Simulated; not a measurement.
A crystal relaxed with r2SCAN has space group I-4 (No. 82) and a = 4.942 Å, c = 10.246 Å.

| atom | site | x | y | z |
| --- | --- | --- | --- | --- |
| Xx | 2d | 0.5000 | 0.0000 | 0.2500 |
| Xx | 4f | 0.5000 | 0.0000 | 0.4936 |
| Xx | 2a | 0.0000 | 0.0000 | 0.0000 |
| H | 8g | 0.0839 | 0.8332 | 0.3747 |
| H | 8g | 0.2704 | 0.6102 | 0.3085 |
| N | 8g | 0.7309 | 0.2551 | 0.3840 |

r2SCAN gives an indirect gap of 3.88 eV, from X to Γ; the least direct gap is 4.07 eV at Γ. HSE06 gives an indirect gap of 4.88 eV, from X to Γ; the least direct gap is 5.07 eV at Γ. The PBE gap is indirect, 3.40 eV (X to Γ), below the direct gap of 3.59 eV at Γ. Meshes: r2SCAN 8×8×8, HSE06 4×4×4, PBE 8×8×8. r2SCAN's ε∞ is 2.6 along all three axes, to this precision.

Question: Which element is Xx?
A. Li
B. Ag
C. Na
D. K

Answer: A. Xx is Li: LiH2N (I-4) from a database structure. Around Li lie 4 N at 2.19 Å and 4 H at 2.32 Å; around Li lie 4 N at 2.04–2.19 Å and 2 H at 2.17 Å; around Li lie 4 N at 2.04 Å and 4 H at 2.33 Å; around H lie 1 N at 1.02 Å and 1 Li at 2.17 Å; around H lie 1 N at 1.02 Å and 2 Li at 2.32–2.33 Å; around N lie 2 H at 1.02 Å and 4 Li at 2.04–2.19 Å.

The values are computed, spin-unpolarised, and not measurements.

The meshes of the hybrids are coarse, so their gaps aren't converged to the digits shown.

For a response run the program warns that the ground state's bands aren't all converged, so ε∞ carries an extra error.

Cost: 7 timed runs behind this (inputs of 16 atoms) took 5.1 to 54 s of wall time each (median 13 s), on one NVIDIA H100 GPU, with 2 threads of AMD EPYC 7R13 (Zen 3). Among them: PBE band structure, 5.1 s; r2SCAN single point, 8.8 s; PBE relaxation, 12 s; r2SCAN relaxation, 13 s; HSE06 single point, 54 s. Each time covers all that its run computed. The hosts were shared, and the program was a development build.
